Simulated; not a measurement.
**Si (Fd-3m), random displacements**

Method: DFT PBE, scalar-relativistic, plane waves, PAW. Cutoff 420 eV, Γ-centred 6×6×6 k-points, Gaussian smearing of 0.05 eV. No spin polarisation. Energies are free energies at this smearing, counted from the undisturbed cell; pressure is positive in compression.

Zero of the scan (as given, not relaxed at this level):

```xyz
8
Lattice="5.4309 0.0000 0.0000 0.0000 -5.4309 0.0000 0.0000 0.0000 -5.4309" Properties=species:S:1:pos:R:3 pbc="T T T"
Si    2.7155    0.0000    0.0000
Si    0.0000   -2.7155    0.0000
Si    0.0000    0.0000   -2.7155
Si    2.7155   -2.7155   -2.7155
Si    4.0732   -4.0732   -4.0732
Si    1.3577   -1.3577   -4.0732
Si    1.3577   -4.0732   -1.3577
Si    4.0732   -1.3577   -1.3577
```

The atoms are displaced (Å, in the unstrained cell):

```tsv
atom	ux	uy	uz
Si1	0.036	0.202	-0.104
Si2	0.006	0.089	0.014
Si3	0.027	0.023	0.117
Si4	0.036	-0.052	0.016
Si5	-0.107	-0.066	0.073
Si6	0.099	-0.072	-0.082
Si7	-0.015	-0.067	0.060
Si8	-0.083	-0.057	-0.094
```

The cell is not strained.

(1) What are the energy change, the stress and the forces?

Results:

(1) ΔE = 148.8 meV/atom; stress (xx, yy, zz, yz, xz, xy; compression positive) (4.05, 2.87, 3.65, 2.29, 5.35, 0.41) GPa.
| atom | Fx (eV/Å) | Fy | Fz |
| --- | --- | --- | --- |
| Si1 | 0.67 | -3.47 | 1.12 |
| Si2 | -1.07 | -1.32 | -0.10 |
| Si3 | -0.40 | -1.52 | -2.01 |
| Si4 | -1.79 | -0.34 | -0.40 |
| Si5 | 2.52 | 0.70 | -0.22 |
| Si6 | 0.00 | 1.85 | 0.85 |
| Si7 | -1.17 | 2.68 | -0.76 |
| Si8 | 1.25 | 1.41 | 1.52 |

Cost: 1 run of about 0.74 core-minutes, on Arm Neoverse V1 (shared hosts).